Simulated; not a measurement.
CoCl2:

```
Co Cl
1.0
     3.54001    0.00000    0.00000
    -1.77001    3.06574    0.00000
     0.00000    0.00000    5.97251
Co Cl
1 2
Direct
  0.00000 0.00000 0.00000
  0.33333 0.66667 0.22174
  0.66667 0.33333 0.77826
```

The cell comes from a database or a generator and needn't be the stable form of this composition.

Base run:

| Property | Result |
| --- | --- |
| Program | unnamed code |
| Functional | r2SCAN |
| Potentials or basis | built-in PAW |
| Cutoff | 500 eV (not typed: the program's choice for these potentials) |
| k mesh | 9 × 9 × 5 |
| Occupations | fermi-dirac, width 0.05 eV |
| Spin | collinear spin, ferromagnetic start |
| Starting moments | [2.0, 0.0, 0.0] μB |
| Hubbard terms | Co d U = 6 eV |

Its results: band gap on the k mesh 4.83 eV, direct; pressure 3.2 GPa; net moment 3.00 μB per cell; site moments Co +2.75; Cl +0.07 μB; largest force 0.374 eV/Å.

After a change of settings the same cell gave: band gap on the k mesh 5.66 eV, direct; pressure 4.1 GPa; net moment 3.00 μB per cell; site moments Co +2.78; Cl +0.05 μB; largest force 0.491 eV/Å. Which change was it?
A. hubbard terms from Co d U = 6 eV to none; hubbard projectors from ortho-atomic (the default) to none
B. hubbard terms from Co d U = 6 eV to Co d U = 8 eV
C. hubbard terms from Co d U = 6 eV to Co d U = 1 eV

B.

Caveats: the magnetic or orbital state may not be the lowest; odd divisions of the mesh miss points on the zone boundary, where band edges often lie, so the gap on the mesh can be too wide; a cell with one magnetic atom can't hold antiferromagnetic order, which such compounds often take; the PAW data sets come from PBE, with cores solved anew for the run's functional, which leaves a small shift of forces and pressure; the density of states is complete only up to the lowest level of the last band computed.

Runs at the PBE level aren't shown here.

Cost: 8 timed runs behind this (inputs of 3 atoms) needed 66 s to 1.9 min of wall time each (median 1.8 min), on 2 threads of Arm Neoverse V1. Launch command: `dft run input.yaml --threads 2 --pin off --max-ram 5632MiB --backend cpu --events-out ev --progress --plain --runs-dir out`. The hosts were shared, so the times are rough. The program was a development build.
